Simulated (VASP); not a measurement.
Wanted: the native input for a VASP 6.6.1 run.

* Task: single point
* Functional: PBE
* Potentials or basis: VASP PAW PBE potentials, release 64 (Cd_GW, O_GW)
* Cutoff: 500 eV
* k mesh: 6 × 6 × 6
* Occupations: gaussian, width 0.02 eV
* Spin: no spin polarisation
* Further INCAR settings: ALGO = Normal; EDIFF = 1e-06; NBANDS = 16

The structure of CdO (Monteponite) lies in POSCAR:

```
CdO
1.0
    0.0000000000      2.3495000000      2.3495000000
    2.3495000000      0.0000000000      2.3495000000
    2.3495000000      2.3495000000      0.0000000000
Cd O
1 1
Direct
    0.0000000000      0.0000000000      0.0000000000
    0.5000000000      0.5000000000      0.5000000000
```

These files were run (other wordings do the same):

INCAR

```
ALGO     = Normal         # electronic algorithm
EDIFF    = 1E-6           # SCF threshold, eV
ENCUT    = 500            # plane-wave cutoff, eV
GGA      = PE             # functional
ISIF     = 2              # what is computed and relaxed
ISMEAR   = 0              # smearing method
LASPH    = True           # aspherical terms in the spheres
LCHARG   = False          # write CHGCAR
LREAL    = False          # projectors in reciprocal space
LWAVE    = False          # write WAVECAR
NBANDS   = 16             # bands
NELM     = 80             # most SCF steps
PREC     = Accurate       # precision mode
SIGMA    = 0.02           # smearing width, eV
```

KPOINTS

```
k-points
0
Gamma
  6 6 6
```

Potentials or basis: VASP PAW PBE potentials, release 64 (Cd_GW, O_GW).

Launch:

```sh
$ cat potpaw_PBE.64/Cd_GW/POTCAR potpaw_PBE.64/O_GW/POTCAR > POTCAR
$ mpirun -np 1 vasp_std > vasp.out
```

It gave:

The pressure is 5.6 GPa. The band gap on the k mesh is none (metal or under the smearing width).

Caveat: the k mesh is coarse (spacing up to 0.39 Å⁻¹), so the values aren't converged; the cutoff is under 1.25 times the usual one of these potentials, so pressure, stress and relaxed cells hold a basis-set (Pulay) error; this crystal is a semiconductor, whose small gap the functional closes, so the metal is an error of the method.

Wall time 6.1 s on 1 thread of AMD EPYC 9R45 96-Core Processor (Zen 5) (shared host), peak memory 0.12 GiB.
